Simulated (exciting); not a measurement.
Write the native input for exciting sodium that does the following.

```
Task                                     : single point
Functional                               : PBEsol
Potentials or basis                      : all-electron LAPW+lo, shipped species files, valence relativity iora*
rgkmax                                   : 9
k mesh                                   : 8 × 8 × 8
Occupations                              : gaussian, width 0.02 eV
Spin                                     : no spin polarisation
outputlevel                              : normal
gmaxvr (cutoff of density and potential) : 14 1/bohr
lmaxapw (and lmaxmat)                    : 10
lmaxvr                                   : 8
nempty                                   : 18
Valence relativity                       : iora*
epsengy                                  : 1e-05 Ha
epspot                                   : 1e-05 Ha
maxscl                                   : 60
Muffin-tin radii                         : Cu 2.0, Sc 2.0 bohr
```

Crystal: ScCu.

```
Cu Sc
1.0
     3.25600    0.00000    0.00000
     0.00000    3.25600    0.00000
     0.00000    0.00000    3.25600
Cu Sc
1 1
Direct
  0.00000 0.00000 0.00000
  0.50000 0.50000 0.50000
```

One way to write it, as run:

input.xml

```xml
<input>
  <title>ScCu</title>
  <structure speciespath="./" tshift="false">
    <crystal scale="1">
      <basevect>6.152948261782 0.000000000000 0.000000000000</basevect>
      <basevect>0.000000000000 6.152948261782 0.000000000000</basevect>
      <basevect>0.000000000000 0.000000000000 6.152948261782</basevect>
    </crystal>
    <species speciesfile="Cu.xml" rmt="2">
      <atom coord="0.000000000000 0.000000000000 0.000000000000"/>
    </species>
    <species speciesfile="Sc.xml" rmt="2">
      <atom coord="0.500000000000 0.500000000000 0.500000000000"/>
    </species>
  </structure>
  <groundstate do="fromscratch" ngridk="8 8 8" rgkmax="9" gmaxvr="14" lmaxapw="10" lmaxmat="10" lmaxvr="8" xctype="GGA_PBE_SOL" stype="Gaussian" swidth="0.00073499" nempty="18" ValenceRelativity="iora*" epsengy="1e-05" epspot="1e-05" maxscl="60" tforce="true" outputlevel="normal"/>
</input>
```

Potentials or basis: all-electron LAPW+lo, shipped species files, valence relativity iora*.

Run with:

```sh
$ OMP_NUM_THREADS=1 exciting_smp
```

Results of the run:

| Property | Result |
| --- | --- |
| Band gap on the k mesh | none (metal or under the smearing width) |
| All electrons inside the program's atomic spheres | Cu 27.33; Sc 18.42 (radii Cu 2.0, Sc 2.0 bohr) |

Wall time 110 s on 1 thread of Arm Neoverse V2, with other jobs on the host, peak memory 0.13 GiB.
